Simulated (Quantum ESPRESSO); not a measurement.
**AgI (Iodargyrite) under changes of volume**

One of the cells (34.302 Å³/atom); the others are scaled copies at fixed shape and fractional positions:

```
I Ag
1.0
     4.59000    0.00000    0.00000
    -2.29500    3.97506    0.00000
     0.00000    0.00000    7.52000
I Ag
2 2
Direct
  0.33333 0.66667 0.50000
  0.66667 0.33333 0.00000
  0.33333 0.66667 0.13000
  0.66667 0.33333 0.63000
```

```yaml
Program: Quantum ESPRESSO 7.5
Functional: LDA
Potentials_or_basis: GBRV 1.5 LDA
Cutoff: 762 eV
Density_cutoff: 6095 eV
k_mesh: 7 × 7 × 4
Occupations: fermi-dirac, width 0.05 eV
Spin: no spin polarisation
```

| volume (Å³/atom) | energy over the lowest point (meV/atom) | pressure (GPa) |
| --- | --- | --- |
| 32.243 | 0.00 | -0.5 |
| 32.929 | 3.10 | -1.3 |
| 33.616 | 9.35 | -2.0 |
| 34.302 | ? | ? |
| 34.988 | 29.79 | -3.1 |
| 35.674 | 43.30 | -3.5 |
| 36.360 | 58.62 | -3.9 |

Problem. What does the run at 34.302 Å³/atom give?

Solution. Energy over the lowest point 18.37 meV/atom; pressure -2.6 GPa.

Worked out: A Birch-Murnaghan fit of order 3 (a polynomial in V^(-2/3)) to the other rows has its minimum at 31.99 Å³/atom, just outside them, with B0 = V·E''(V) = 41 GPa and B' = 5.3 at fixed shape and positions, which overstates the stiffness. It gives 18.37 meV/atom at 34.302 Å³/atom, against the run's 18.37, and -dE/dV = -2.4 GPa, against -2.6.

Energies are extrapolated to zero smearing.

Cost: 7 timed runs behind this (LDA single point; inputs of 4 atoms) took 71 to 77 s of wall time each (median 73 s), on 2 MPI ranks of Arm Neoverse V1. Launch command: `OMP_NUM_THREADS=1 mpirun -n 2 pw.x -nk 2 -in pw.in > pw.out`. The hosts were shared, so the times are rough.
